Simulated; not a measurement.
**³³S nuclear quadrupole resonance in Ga2S3**

Cell: a structure deposited in the COD, taken as it stands.

Space group Cc (No. 9); a = 11.1070, b = 6.3950, c = 7.0210 Å, β = 121.17°.

| site | Wyckoff | site symmetry | x | y | z |
| --- | --- | --- | --- | --- | --- |
| Ga1 | 4a | 1 | 0.5421 | 0.9023 | 0.1251 |
| Ga3 | 4a | 1 | 0.2003 | 0.9321 | 0.1156 |
| S5 | 4a | 1 | 0.4950 | 0.5861 | 0.9838 |
| S7 | 4a | 1 | 0.3378 | 0.9075 | 0.4999 |
| S9 | 4a | 1 | 0.6741 | 0.0840 | 0.0084 |

One atom of each set is listed; the run and its k-mesh use a cell of 10 atoms with edges of 6.41, 6.41, 7.02 Å.

Level of theory: DFT, PBE, plane waves and PAW, scalar-relativistic, 420 eV cutoff, Γ-centred 8×8×7 k-points, Fermi–Dirac smearing 0.02 eV.

³³S: I = 3/2, Q = -69.40 mb (year-2017 value). Static lattice, zero field.

(1) At which frequencies do the ³³S NQR lines lie?

Results:

(1) For I = 3/2 there is one line, ν = (|C_Q|/2)(1 + η²/3)^½.

```json
{"site": "S5", "atoms": "2", "V_zz (10²¹ V/m²)": "-14.94", "C_Q (MHz)": "25.1", "η": "0.53", "line frequencies (MHz)": "13.1"}
{"site": "S7", "atoms": "2", "V_zz (10²¹ V/m²)": "-9.99", "C_Q (MHz)": "16.8", "η": "0.10", "line frequencies (MHz)": "8.40"}
{"site": "S9", "atoms": "2", "V_zz (10²¹ V/m²)": "-10.12", "C_Q (MHz)": "17.0", "η": "0.06", "line frequencies (MHz)": "8.49"}
```

At S7 and S9 V_zz stands upright on the plane through its three neighbours (within 2°) in each case. At S5 V_zz stands upright on the plane of its two bonds (within 1°).

The largest force is 0.3 eV/Å, so the atoms aren't at the calculated equilibrium and relaxing them would move these values.

Hardware: 4 threads of Intel Xeon Platinum 8488C (Sapphire Rapids) (x86_64; 16 cores open to the job, memory cap 8.0 GiB, no GPU), a shared host with a load of 0.3 a core. Wall time 35 s, CPU time 2 min, peak memory 1.3 GiB.
